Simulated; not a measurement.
# AlGaAs2: the cost of one run

Computed with an electronic-structure code (DFT PBEsol, scalar-relativistic, plane waves, PAW, unless a step's input says otherwise).

2 further runs of the same task are left out: 2 set aside as unsound or not needed.

## (1) The system as given

It takes space group R3m (No. 160, trigonal). Conventional cell: a = 4.008 Å, b = 4.008 Å, c = 19.633 Å, α = 90.00°, β = 90.00°, γ = 120.00°. Al (site symmetry 3m) is surrounded by 4 As at 2.45 to 2.46 Å. Ga (site symmetry 3m) has 4 As at 2.45 to 2.46 Å in its first shell of neighbours. As (site symmetry 3m) has 3 Ga at 2.46 Å and 1 Al at 2.46 Å in its first shell of neighbours. As (site symmetry 3m) has 3 Al at 2.45 Å and 1 Ga at 2.45 Å in its first shell of neighbours.

Coordinates:

```cif
data_structure
_symmetry_space_group_name_H-M 'R3m:H'
_symmetry_Int_Tables_number 160
_cell_length_a 4.0081
_cell_length_b 4.0081
_cell_length_c 19.6326
_cell_angle_alpha 90.000
_cell_angle_beta 90.000
_cell_angle_gamma 120.000
_cell_volume 273.14
loop_
_atom_site_label
_atom_site_type_symbol
_atom_site_symmetry_multiplicity
_atom_site_Wyckoff_symbol
_atom_site_fract_x
_atom_site_fract_y
_atom_site_fract_z
_atom_site_occupancy
Al1 Al 3 a 0.00000 0.00000 0.00024 1
Ga1 Ga 3 a 0.33333 0.66667 0.16652 1
As1 As 3 a 0.66667 0.33333 0.20835 1
As2 As 3 a 0.33333 0.66667 0.04156 1
```

It goes back to an entry of the Materials Project, which need not be the stable form.

This cell was relaxed beforehand with the same method: volume 22.76 Å³/atom, gap on the mesh 0.82 eV.

## (2) Optical spectrum

input.yaml

```yaml
crystal:
  lattice:
    - [2.0040664929, 1.1570483291, 6.5441842523]
    - [-2.0040664929, 1.1570483291, 6.5441842523]
    - [0.0, -2.3140966583, 6.5441842523]
  atoms:
    - { symbol: Al, position: [0.9997565748, 0.9997565748, 0.9997565748] }
    - { symbol: Ga, position: [0.5001513576, 0.5001513576, 0.5001513576] }
    - { symbol: As, position: [0.1249868052, 0.1249868052, 0.1249868052] }
    - { symbol: As, position: [0.6251062625, 0.6251062625, 0.6251062625] }
basis:
  ecutwfc: 420
kpoints:
  mp_grid: { grid: [12, 12, 12] }
hamiltonian:
  xc: pbesol
scf:
  occupations: { method: gaussian, width: 0.01 }
  n_extra_bands: 16
output:
  eigenvalues: true
  optics: { e_range: [0, 14], sigma: 0.1, nscf_kmesh: { grid: [12, 12, 12] } }
checkpoint:
  read: start.run
  write: ck
  compress: false
  write_wavefunctions: false
  write_every: 100000
```

Run with:

```console
dft run input.yaml --threads 2 --pin off --max-ram 6144MiB --backend cpu --events-out ev --progress --plain --runs-dir out
```

**Question.** How long does this run take on 2 threads of Intel Xeon Platinum 8259CL at 2.50GHz (Skylake/Cascade Lake), shared host, and how much memory does it need?

About 5.9 min, with a peak of 2.1 GiB.
